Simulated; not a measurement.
# CsLiWO4: the cell at several levels of theory

Cell and atoms of CsLiWO4 built on the database structure prototype are relaxed in turn with PBE and r2SCAN.

Code: an electronic-structure code. PAW datasets, plane waves, zero pressure. Calculated at 0 K for a non-magnetic cell.

### 1 Starting point

It is tetragonal, I-4 (No. 82); conventional cell a = 5.997 Å, c = 8.817 Å, 22.65 Å³ an atom. Around Cs lie 12 O at 3.32–3.73 Å and 4 Li at 3.72 Å; around Li lie 4 O at 1.94 Å; around W lie 4 O at 1.81 Å; around O lie 1 W at 1.81 Å and 1 Li at 1.94 Å.

Structure file:

```cif
data_structure
_symmetry_space_group_name_H-M 'I-4'
_symmetry_Int_Tables_number 82
_cell_length_a 5.9971
_cell_length_b 5.9971
_cell_length_c 8.8169
_cell_angle_alpha 90.000
_cell_angle_beta 90.000
_cell_angle_gamma 90.000
_cell_volume 317.10
loop_
_atom_site_label
_atom_site_type_symbol
_atom_site_symmetry_multiplicity
_atom_site_Wyckoff_symbol
_atom_site_fract_x
_atom_site_fract_y
_atom_site_fract_z
_atom_site_occupancy
Cs1 Cs 2 a 0.00000 0.00000 0.00000 1
Li1 Li 2 c 0.00000 0.50000 0.25000 1
W1 W 2 b 0.50000 0.50000 0.00000 1
O1 O 8 g 0.03934 0.24491 0.38209 1
```

### 2 PBE: cell and atoms

File input.yaml:

```yaml
crystal:
  lattice:
    - [-2.998535, 2.998535, 4.408438]
    - [2.998535, -2.998535, 4.408438]
    - [2.998535, 2.998535, -4.408438]
  atoms:
    - { symbol: Cs, position: [0.0, 0.0, 0.0] }
    - { symbol: Li, position: [0.75, 0.25, 0.5] }
    - { symbol: W, position: [0.5, 0.5, 0.0] }
    - { symbol: O, position: [0.626996, 0.421421, 0.284246] }
    - { symbol: O, position: [0.137175, 0.34275, 0.715754] }
    - { symbol: O, position: [0.578579, 0.862825, 0.205575] }
    - { symbol: O, position: [0.65725, 0.373004, 0.794425] }
kpoints:
  mp_grid: { grid: [6, 6, 6] }
hamiltonian:
  xc: pbe
scf:
  occupations: { method: fermi_dirac, width: 0.02 }
relax:
  f_tol: 0.005
  cell: {}
output:
  write_density: true
  write_potential: true
  elf: true
  volumetric_format: npy
```

On the command line:

```console
$ dft run input.yaml --threads 4 --pin off --max-ram 5529MiB --backend cpu --events-out ev --progress --plain --runs-dir out
```

Output:

```text
Warning: RAYON_NUM_THREADS=4 ignored (pool sized by the plan → 4); use --threads N
Engine: dft, aarch64-unknown-linux-gnu
Pseudopotentials: kind: paw
Pseudopotential: Cs, paw, valence charge 9, recommended cutoff 420 eV (normal), Cs.paw
Pseudopotential: Li, paw, valence charge 3, recommended cutoff 420 eV (normal), Li.paw
Pseudopotential: W, paw, valence charge 14, recommended cutoff 420 eV (normal), W.paw
Pseudopotential: O, paw, valence charge 6, recommended cutoff 420 eV (normal), O.paw
Functional definition: PBE
  parameter kappa = 0.804
  parameter beta = 0.06672455060314922
  exchange = pbe_x(kappa = kappa, mu = beta*pi^2/3)
  correlation = pbe_c(beta = beta)
Crystal: 7 atoms, lattice volume = 158.549 Å³
Basis set: ecut = 420 eV, 3063 PW (Γ), exchange–correlation on 90×90×90 points (8 copies of the dense FFT grid, shifted against one another)
Bands: 32, of which v1, the nominal top of the filled ones, is band 25 counted from 1 (24 counted from 0)
Symmetry: 4 space group operations
Space group: I-4 (ITA 82), of the structure as read, at distance tolerance 5.4e-5 Å
k-points: 36 of 216 (time reversal used)
Non-local potential: Cs, projectors of the file, l = 0: 3, l = 1: 2, l = 2: 2, l = 3: 2
Non-local potential: Li, projectors of the file, l = 0: 3, l = 1: 2, l = 2: 1
Non-local potential: W, projectors of the file, l = 0: 3, l = 1: 2, l = 2: 2, l = 3: 1
Non-local potential: O, projectors of the file, l = 0: 2, l = 1: 2, l = 2: 1
PAW form: soft (Blöchl's): semilocal exchange-correlation on the pseudo side does not see the compensation charge
PAW one-centre angular grid: Cs, 194 points (default); XC on 64 Gauss nodes
PAW one-centre angular grid: Li, 110 points (default); XC on 64 Gauss nodes
PAW one-centre angular grid: W, 590 points (default); XC on 64 Gauss nodes
PAW one-centre angular grid: O, 110 points (default); XC on 64 Gauss nodes
Initial density: superposition of atomic densities (neutral atoms: chi_scale 0, normalization atom), corrected by the library's trained network
Initial wavefunctions: pseudopotential atomic-orbital guess
Functional: x = pbe(κ = 0.804, μ = 0.2195149727645171), c = pbe(β = 0.06672455060314922)
SCF iter   1: F=—  HF=-18536.133949 eV  |F-HF|=—  |Δ(HF+E_count)|=         —  Δρ=1.12e-3  dr2=1.32e-3  ethr=1.77e-3  ⟨swp⟩=6.6  Hψ=5223  notcnv=0
preconditioner: auto → Resta (q_TF=auto, 2.251 Å⁻¹)  ε∞=3.3  [insulator: Δε(μ)=4.504 eV  Ē_g=12.190 eV  σ=0.020 eV  W_gap=1.00  n_scr=26 (ndim 8)  ℏωp=18.7 eV  f_vac=0.209  D(μ)=0.00/eV (n_scr^D=0)  ε∞_Penn≈3.3]
SCF iter   2: F=—  HF=-18536.135552 eV  |F-HF|=—  |Δ(HF+E_count)|=   1.60e-3  Δρ=5.74e-4  dr2=4.33e-4  ethr=2.63e-6  ⟨swp⟩=2.1  Hψ=2500  notcnv=0  defer=36
SCF iter   3: F=—  HF=-18536.136421 eV  |F-HF|=—  |Δ(HF+E_count)|=   8.69e-4  Δρ=1.22e-4  dr2=5.92e-5  ethr=8.66e-7  ⟨swp⟩=2.0  Hψ=1872  notcnv=0  defer=36
SCF iter   4: F=—  HF=-18536.136484 eV  |F-HF|=—  |Δ(HF+E_count)|=   6.35e-5  Δρ=7.93e-5  dr2=1.33e-5  ethr=1.18e-7  ⟨swp⟩=2.0  Hψ=1723  notcnv=0  defer=36
SCF iter   5: F=—  HF=-18536.136485 eV  |F-HF|=—  |Δ(HF+E_count)|=   7.09e-7  Δρ=1.13e-4  dr2=2.11e-5  ethr=2.66e-8  ⟨swp⟩=2.0  Hψ=1900  notcnv=0  defer=36
SCF iter   6: F=—  HF=-18536.136480 eV  |F-HF|=—  |Δ(HF+E_count)|=   4.66e-6  Δρ=2.19e-5  dr2=7.45e-7  ethr=2.66e-8  ⟨swp⟩=2.0  Hψ=1505  notcnv=0  defer=36
SCF iter   7: F=-18536.136480 eV  HF=-18536.136480 eV  |F-HF|=7.67e-9  |Δ(HF+E_count)|=   1.16e-7  Δρ=2.33e-6  dr2=1.37e-8  ethr=2.00e-10  ⟨swp⟩=7.0  Hψ=7790  notcnv=0
SCF 1 converged in 7 iterations: F = -18536.136480 eV  dr2 = 1.37e-8
relax step   1: F+E_penalty+E_count = -18536.13648020 eV  Δ(F+E_penalty+E_count) = +0.000e0 eV  max|allowed force component| = 8.960e-1 eV/Å  Δτ_max = 0.0000 Å  P = -2.972 GPa  Ω = 158.549 Å³  (7 SCF iters, dr2 threshold 1.00e-7 eV, accepted)
[... from here on, the SCF cycles and remarks between the steps are left out ...]
relax step   2: F+E_penalty+E_count = -18536.20614585 eV  Δ(F+E_penalty+E_count) = -6.967e-2 eV  max|allowed force component| = 7.576e-2 eV/Å  Δτ_max = 0.0221 Å  P = +0.048 GPa  Ω = 154.905 Å³  energy of the carried Pulay correction = +7.044e-3 eV  (7 SCF iters, dr2 threshold 7.00e-7 eV, accepted)
relax step   3: F+E_penalty+E_count = -18536.21142331 eV  Δ(F+E_penalty+E_count) = -5.277e-3 eV  max|allowed force component| = 4.331e-2 eV/Å  Δτ_max = 0.0153 Å  P = +0.024 GPa  Ω = 154.285 Å³  energy of the carried Pulay correction = +8.257e-3 eV  (5 SCF iters, dr2 threshold 3.59e-7 eV, accepted)
relax step   4: F+E_penalty+E_count = -18536.22398971 eV  Δ(F+E_penalty+E_count) = -1.257e-2 eV  max|allowed force component| = 8.221e-2 eV/Å  Δτ_max = 0.0776 Å  P = -0.119 GPa  Ω = 151.851 Å³  energy of the carried Pulay correction = +1.307e-2 eV  (7 SCF iters, dr2 threshold 1.17e-7 eV, accepted)
relax step   5: F+E_penalty+E_count = -18536.22490853 eV  Δ(F+E_penalty+E_count) = -9.188e-4 eV  max|allowed force component| = 4.142e-2 eV/Å  Δτ_max = 0.0111 Å  P = -0.047 GPa  Ω = 151.719 Å³  energy of the carried Pulay correction = +1.334e-2 eV  (5 SCF iters, dr2 threshold 4.22e-7 eV, accepted)
relax step   6: F+E_penalty+E_count = -18536.22543648 eV  Δ(F+E_penalty+E_count) = -5.279e-4 eV  max|allowed force component| = 1.547e-3 eV/Å  Δτ_max = 0.0119 Å  P = +0.005 GPa  Ω = 151.677 Å³  energy of the carried Pulay correction = +1.342e-2 eV  (6 SCF iters, dr2 threshold 1.07e-7 eV, accepted)
relax step   7: F+E_penalty+E_count = -18536.21618538 eV  Δ(F+E_penalty+E_count) = +9.251e-3 eV  max|allowed force component| = 1.418e-3 eV/Å  Δτ_max = 0.0000 Å  P = -0.111 GPa  Ω = 151.677 Å³  stress off target by 1.81e-1 GPa  SCF on the basis re-selected at this cell (its energy is not comparable with the rows above)  (6 SCF iters)
relax step   8: F+E_penalty+E_count = -18536.21703042 eV  Δ(F+E_penalty+E_count) = -8.450e-4 eV  max|allowed force component| = 2.247e-3 eV/Å  Δτ_max = 0.0048 Å  P = -0.064 GPa  Ω = 151.384 Å³  energy of the carried Pulay correction = +5.824e-4 eV  (5 SCF iters, dr2 threshold 8.17e-8 eV, accepted)
relax step   9: F+E_penalty+E_count = -18536.21841109 eV  Δ(F+E_penalty+E_count) = -1.381e-3 eV  max|allowed force component| = 6.238e-3 eV/Å  Δτ_max = 0.0123 Å  P = -0.028 GPa  Ω = 150.817 Å³  energy of the carried Pulay correction = +1.700e-3 eV  (6 SCF iters, dr2 threshold 3.51e-8 eV, accepted)
relax step  10: F+E_penalty+E_count = -18536.21850924 eV  Δ(F+E_penalty+E_count) = -9.815e-5 eV  max|allowed force component| = 3.234e-3 eV/Å  Δτ_max = 0.0017 Å  P = +0.018 GPa  Ω = 150.769 Å³  energy of the carried Pulay correction = +1.793e-3 eV  (6 SCF iters, dr2 threshold 2.43e-9 eV, accepted)
relax step  11: F+E_penalty+E_count = -18536.21693396 eV  Δ(F+E_penalty+E_count) = +1.575e-3 eV  max|allowed force component| = 3.175e-3 eV/Å  Δτ_max = 0.0000 Å  P = +0.006 GPa  Ω = 150.769 Å³  stress off target by 1.45e-2 GPa  SCF on the basis re-selected at this cell (its energy is not comparable with the rows above)  (5 SCF iters)
basis re-selected at this cell: Δ(F+E_penalty+E_count) = +1.575e-3 eV, ΔP = -0.012 GPa vs the last step (what re-selecting the basis moved, of the pressure what is left beyond the Pulay correction that the steps carried, after the strain that the cell walked since its last selection, with what the two solves' SCF thresholds leave and, on support functions, any second-order correction that the steps lacked; it is no measure of the basis error at this ecutwfc). The dense FFT grid was sized anew with the basis: this SCF ran on 40×40×40 points, the steps before it on 45×45×45, so part of this shift can come from that change (see relax.cell in the input reference). This SCF's stress stands 1.45e-2 GPa from its target on what of the cell is left free (relax.cell.stress_tol is 5.00e-2 GPa) and its largest allowed force component is 3.17e-3 eV/Å (relax.f_tol is 5.00e-3 eV/Å): within both
WARN: The input density's exchange-correlation potential varies sharply where the density is thin. Do not read a vacuum level from v_tot or v_xc, or from such a field of the output density. On a cell that repeats whose density bears no net charge and no dipole along the vacuum's axis use v_es (v_loc + v_h of the components); under efield.dipole_correction with no amplitude use v_es + v_field, which holds any external_charges[].barrier, or the levels of the report's work_function block, which leave it out; under a non-zero efield.amplitude the vacuum is tilted and has no level; on a cell that repeats and bears such a dipole with no correction it is tilted too, and efield.dipole_correction with no amplitude gives each side of its ramp a level where efield: is served; in a cell that repeats whose density bears a net charge (total_charge, or a fill off its count) it is curved and has none; of a slab under crystal.periodic whose density bears no net charge use v_es, which has a level on each side, short of where the two are joined; of another it falls or rises all the way out and has none; of a slab beside external_charges read slab_vacuum_level instead, which it has where they leave it neutral. The grid or the basis barely resolves most such structure, and the values can differ between equally converged runs; as a rule a tighter scf.convergence.dr2_threshold does not remove it. Where the density itself ripples (under the LDA too) a higher basis.ecutwfc lessens it. The files hold the spikes' plane waves up to the density's cutoff. Files: v_tot and the like, and their columns of v_z.tsv (output.write_potential); v_xc and the like, and their columns of v_comp_z.tsv (output.write_potential_components); where files of the output density stand in their place, no point of their own thin density is over the threshold below, and this is of outcome.potential() and, of a run that writes arrays (npy), the arrays of these names. Measured: with its Gaussian average of σ = 0.25 Å subtracted twice, the exchange-correlation potential is over 0.1 eV at 67 of the grid points where the equally averaged density (valence and model cores) is under 1e-3 e/Å³, and 1.25 eV at the most among them, at an averaged density of 8.2e-4 e/Å³. See output.write_potential in the manual, Limitations
SCF converged after 5 iterations
Free energy (F): -18536.216934 eV
Harris-Foulkes:  -18536.216934 eV  (|F-HF|=0.00e0)
Internal energy: -18536.216934 eV  (E = F + TS)
E sigma→0 (E₀):  -18536.216934 eV
Fermi energy:    4.412046 eV
--- Per-component energies (eV) ---
  E_band       = -590.772810
  E_kinetic    = 1309.240362
  E_local      = -4543.171213  (includes V_loc(G=0)·N_el)
  E_nonlocal   = 188.504389
  E_hartree    = 1753.552036
  E_xc         = -745.513896
  E_vxc        = -752.837626  (∫ρ·V_xc dr)
  E_paw        = -14281.429342  (= ΣΔE_a)
  E_vpaw       = -299.622697  (= ΣTr[D̂ρ^β])
  E_aug_tail   = 0.009773  (compensation charges beyond the density's cutoff)
  E_ewald      = -2217.409044
  E_smearing   = -0.000000  (= −TS)
  E_closure    = 0.000000  (closes the sum)
  Σ components = -18536.216934   (vs F -18536.216934, Δ=0.00e0)
--- Forces (eV/Å), atoms counted from 1 ---
  atom   1  Cs     0.00000000    -0.00000000     0.00000000
  atom   2  Li    -0.00000000     0.00000000     0.00000000
  atom   3  W     -0.00000000     0.00000000     0.00000000
  atom   4  O      0.00129182     0.00317497    -0.00245586
  atom   5  O     -0.00129182    -0.00317497    -0.00245586
  atom   6  O      0.00317497    -0.00129182     0.00245586
  atom   7  O     -0.00317497     0.00129182     0.00245586
  max |Σ_I F_I| component: 7.63e-17 eV/Å
--- Stress (GPa, compression-positive) ---
        0.014536       0.000001       0.000000
       -0.000001       0.014536       0.000000
        0.000000       0.000000      -0.011090
  P = ⅓ Tr σ = 0.0060 GPa (0.060 kbar)
--- Band table (eV; the first three rows and the last of 36) ---
  k-point 0: bands = ["-70.8296", "-39.7344", "-35.3035", "-35.3035", "-35.3026", "-16.9375", "-14.1074", "-13.4753", "-13.4753", "-13.4603", "-3.7988", "-3.7988", "-3.7924", "-0.8969", "-0.8469", "-0.7972", "-0.7972", "-0.7498", "-0.6014", "0.8464", "0.8464", "0.9139", "1.9467", "2.0313", "2.0313", "6.7425", "7.3206", "7.4110", "8.8905", "8.8905", "9.0446", "9.9282"]
[... 3 lines left out ...]
--- Relaxed structure (9 steps of the walk, 9 accepted, 2 SCFs on fresh bases) ---
  F+E_penalty+E_count = -18536.21693396 eV   max|allowed force component| = 3.175e-3 eV/Å   (the final SCF, on the basis selected at the relaxed cell)
  cell:  # Å, volume = 150.7692 Å³
    - [-2.9945589094873997, 2.9945589094873997, 4.203265928315485]
    - [2.9945589094873997, -2.9945589094873997, 4.203265928315485]
    - [2.9945589094873997, 2.9945589094873997, -4.203265928315485]
  atoms:
    - { symbol: Cs, position: [-1.1418547342222848e-19, -1.1418547342223168e-19, 2.9545353795040865e-33] }
    - { symbol: Li, position: [0.7499999999999999, 0.25000000000000006, 0.49999999999999994] }
    - { symbol: W, position: [0.5, 0.5, -3.0462919730719197e-34] }
    - { symbol: O, position: [0.6139546287267106, 0.4381089961689055, 0.2975905236257362] }
    - { symbol: O, position: [0.14051847254316907, 0.3163641051009742, 0.7024094763742639] }
    - { symbol: O, position: [0.5618910038310947, 0.8594815274568308, 0.1758456325578051] }
    - { symbol: O, position: [0.6836358948990258, 0.3860453712732896, 0.824154367442195] }
```

Wall time 34 s (4 threads of Arm Neoverse V2, shared host); peak memory 0.57 GiB.

The path of the relaxation:

| step | energy change (meV/atom) | largest force (eV/Å) | pressure (GPa) | volume (Å³/atom) |
| --- | --- | --- | --- | --- |
| 1 | 0.0 | 0.8960 | -2.97 | 22.650 |
| 2 | -10.0 | 0.0758 | 0.05 | 22.129 |
| 3 | -10.7 | 0.0433 | 0.02 | 22.041 |
| 4 | -12.5 | 0.0822 | -0.12 | 21.693 |
| 5 | -12.6 | 0.0414 | -0.05 | 21.674 |
| 6 | -12.7 | 0.0015 | 0.00 | 21.668 |
| 7 | -11.4 | 0.0014 | -0.11 | 21.668 |
| 8 | -11.5 | 0.0022 | -0.06 | 21.626 |
| 9 | -11.7 | 0.0062 | -0.03 | 21.545 |
| 10 | -11.7 | 0.0032 | 0.02 | 21.538 |
| 11 | -11.5 | 0.0032 | 0.01 | 21.538 |

Steps 7, 11 solve the same cell on a plane-wave basis chosen anew, so the energy can jump there without a move.

The table lists every geometry solved, with passes on a fresh basis, whose energies don't compare exactly with the rows above.

```
                       before   after   change
                a (Å)   5.997   5.989  -0.13 %
                c (Å)   8.817   8.407  -4.65 %
     volume (Å³/atom)  22.650  21.538  -4.91 %
shortest distance (Å)   1.815   1.791  -1.31 %
          space group     I-4     I-4     same
```

The maps below are laid out on this run's own conventional cell (a, b, c = 5.989, 5.989, 8.407 Å).

Density in a lattice plane of the grid's cell (edges 5.99 and 8.41 Å, at 0.000 of the third edge), which holds Cs and Li and W.

Ten even steps from '0' (-0.07 e/Å³) to '9' (8.12 e/Å³):
```
011000000000000011
110000000000000001
000000000000000000
000000001310000000
000000004940000000
000011001310011000
000243100000134200
111243100000134211
652111000000011125
463000000000000036
652000000000000025
110000000000000001
000000000000000000
000000000000000000
000000000000000000
000000000000000000
000000000000000000
110000000000000001
011000000000000011
001000000000000010
```
Columns run along the first of these edges and rows up along the second, over one cell in 18 and 20 even steps from the bottom left corner. Atoms in the plane (fractional): Cs at (0.00, 0.00), Li at (0.50, 0.75), W at (0.00, 0.50).

ELF in the same plane.

Ten even steps from ' ' (0.00) to '@' (0.96):
```
::++%%@@**..              ..**@@%%++
@@@@@@##--                  --##@@@@
%%##++::                      ::++##
..              ==##==              
    ..--++==..  @@@@%%  ..==++--..  
  ::++##%%%%##..::##::..##%%%%##++::
..::**%%%%%%%%++      ++%%%%%%%%**::
==--==%%##%%%%**::  ::**%%%%##%%==--
****==++##%%##++..  ..++##%%##====**
  ==**::--++==::      ::==++--::**==
**##**........          ........**##
==--..                          ..--
........                      ......
                                    
                                    
....                              ..
%%##**==::                  ::==**##
@@@@@@%%++..              ..++%%@@@@
::++@@@@##--              --##@@@@++
  ..##@@##::              ::##@@##..
```
Columns run along the first of these edges and rows up along the second, over one cell in 18 and 20 even steps from the bottom left corner. Atoms in the plane (fractional): Cs at (0.00, 0.00), Li at (0.50, 0.75), W at (0.00, 0.50).

Both are smooth fields of the valence electrons: close to the nuclei they are not physical.

Outside the cores ELF peaks at 0.87 beside O, off the lines to its neighbours, 0.6 Å from O; 0.86 in the shell around O, 0.6 Å from O.

(Continued in part 2 of 2.)
